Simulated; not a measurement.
# Band edges of AgI (F-43m)

```
Ag I
1.0
     0.00000    3.22504    3.22504
     3.22504    0.00000    3.22504
     3.22504    3.22504    0.00000
Ag I
1 1
Direct
  0.00000 0.00000 0.00000
  0.75000 0.75000 0.75000
```

The conventional cell has a = 6.450 Å, b = 6.450 Å, c = 6.450 Å, α = 90.00°, β = 90.00°, γ = 90.00°. Around Ag (atom 1) lie 4 I at 2.79 Å. I (atom 2) is surrounded by 4 Ag at 2.79 Å.

Unless marked otherwise, the numbers come from PBEsol, all-electron LAPW, scalar-relativistic. k mesh 8×8×8, fixed occupations, basis error target 1 meV/atom. The cell was relaxed by PAW under this functional.

Extrema are searched on a 10×10×10 mesh and refined by Newton steps; masses come from band slopes 0.005 Å⁻¹ away, 1/m* = (1/ħ²) d²E/dk², negative for holes (the finite step makes the lightest masses up to about 3 % heavy). k is in units of the reciprocal vectors.

**Question.** Where are the band edges, and is the gap direct?

**Answer.** The valence maximum lies at Gamma (0.000, 0.000, 0.000) and the conduction minimum at Gamma (0.000, 0.000, 0.000), so the Kohn-Sham gap of 1.197 eV is direct.

**Question.** What are the electron masses at the edge?

**Answer.** The principal masses are 0.152, 0.152, 0.152 mₑ. One valley has a density-of-states mass (m₁m₂m₃)^(1/3) = 0.152; the direction-averaged conductivity mass 3/Σ(1/mᵢ) is 0.152 mₑ.

**Question.** Several bands lie at or near the hole edge, or its surface isn't an ellipsoid. What are the masses by direction?

**Answer.** 

```json
{"direction": "100", "branch from the edge": "1", "its level at the point (eV from the edge)": "0.000", "m*/mₑ": "-0.681"}
{"direction": "100", "branch from the edge": "2", "its level at the point (eV from the edge)": "0.000", "m*/mₑ": "-0.681"}
{"direction": "100", "branch from the edge": "3", "its level at the point (eV from the edge)": "0.000", "m*/mₑ": "-0.183"}
{"direction": "110", "branch from the edge": "1", "its level at the point (eV from the edge)": "0.000", "m*/mₑ": "-2.71"}
{"direction": "110", "branch from the edge": "2", "its level at the point (eV from the edge)": "0.000", "m*/mₑ": "-0.681"}
{"direction": "110", "branch from the edge": "3", "its level at the point (eV from the edge)": "0.000", "m*/mₑ": "-0.152"}
{"direction": "111", "branch from the edge": "1", "its level at the point (eV from the edge)": "0.000", "m*/mₑ": "-1.36"}
{"direction": "111", "branch from the edge": "2", "its level at the point (eV from the edge)": "0.000", "m*/mₑ": "-1.36"}
{"direction": "111", "branch from the edge": "3", "its level at the point (eV from the edge)": "0.000", "m*/mₑ": "-0.144"}
{"direction": "11-2", "branch from the edge": "1", "its level at the point (eV from the edge)": "0.000", "m*/mₑ": "-1.45"}
{"direction": "11-2", "branch from the edge": "2", "its level at the point (eV from the edge)": "0.000", "m*/mₑ": "-0.907"}
{"direction": "11-2", "branch from the edge": "3", "its level at the point (eV from the edge)": "0.000", "m*/mₑ": "-0.151"}
```

**Question.** Along the Cartesian direction 110 the conduction slope is 0.2507 eV·Å one step out. What is it four steps out, and what does that say?

**Answer.** 0.9867 eV·Å, 3.936 times the first; a parabola would give 4, so the band is nearly parabolic here.

**Question.** What gap does PAW give in the same cell?

**Answer.** 1.197 eV, 0 meV from the LAPW value.

**Question.** Cells strained by ±0.5 % (all lengths, zz alone, equal engineering shears γ in yz, zx, xy; ions relaxed) give deformation potentials. How do the edge levels move, in eV per unit strain against the centre of the top valence set?

**Answer.** 

```csv
point,k,side,bands,level (eV),d/dlnV,d/dε_zz,d/dγ,split/ε_zz,split/γ
Gamma,0.00 0.00 0.00,valence,3,0.000,0.00,0.00,0.00*,1.87,1.38
Gamma,0.00 0.00 0.00,conduction,1,1.197,0.10,0.10,0.00*,–,–
X,0.50 0.50 0.00,valence,2,-1.870,3.46,4.60,0.00*,0.00,4.74
X,0.50 0.50 0.00,conduction,1,3.431,2.86,4.81,0.00*,–,–
X,0.50 0.00 0.50,valence,2,-1.870,3.46,2.88,0.00*,3.83,4.74
X,0.50 0.00 0.50,conduction,1,3.431,2.86,1.89,0.00*,–,–
L,0.00 0.50 0.00,valence,2,-0.758,1.48,1.48,-0.15,2.15,6.59
L,0.00 0.50 0.00,conduction,1,2.640,0.63,0.63,-2.61,–,–
L,0.50 0.50 0.50,valence,2,-0.758,1.48,1.48,0.44,2.15,0.00
L,0.50 0.50 0.50,conduction,1,2.640,0.63,0.63,7.82,–,–
```

For the triplet at Γ the single level moves against the pair by 3bε_zz and by 3√3 d (γ/2), so b = -0.62 eV and d = -0.53 eV.

Sets with another level within 0.15 eV are left out, since it mixes in under strain; the reference set stays in any case. Entries marked * vanish by symmetry to first order; what they show is the residue of the finite step. These cells use a basis error target of 0.5 meV/atom.

Keep in mind: no spin-orbit coupling on heavy atoms; semilocal gaps are low, and what follows the gap (onsets, screening, light masses) shifts with it; without spin-orbit coupling, bands that meet at the valence top are not the light and heavy holes of experiment; the frozen-core PAW files of the compared runs were fitted under PBE, their cores solved anew for this functional.

Run times: 12 timed runs behind this (inputs of 2 atoms) took 4.8 s to 2 min of wall time each (median 39 s), on one thread of Intel Xeon Platinum 8488C (Sapphire Rapids). Of these: PBEsol band structure, 54 s. Launch command: `dft run input.yaml --threads 1 --pin off --max-ram 3072MiB --backend cpu --events-out ev --progress --plain --runs-dir out`. The hosts were shared, and the program was a development build.
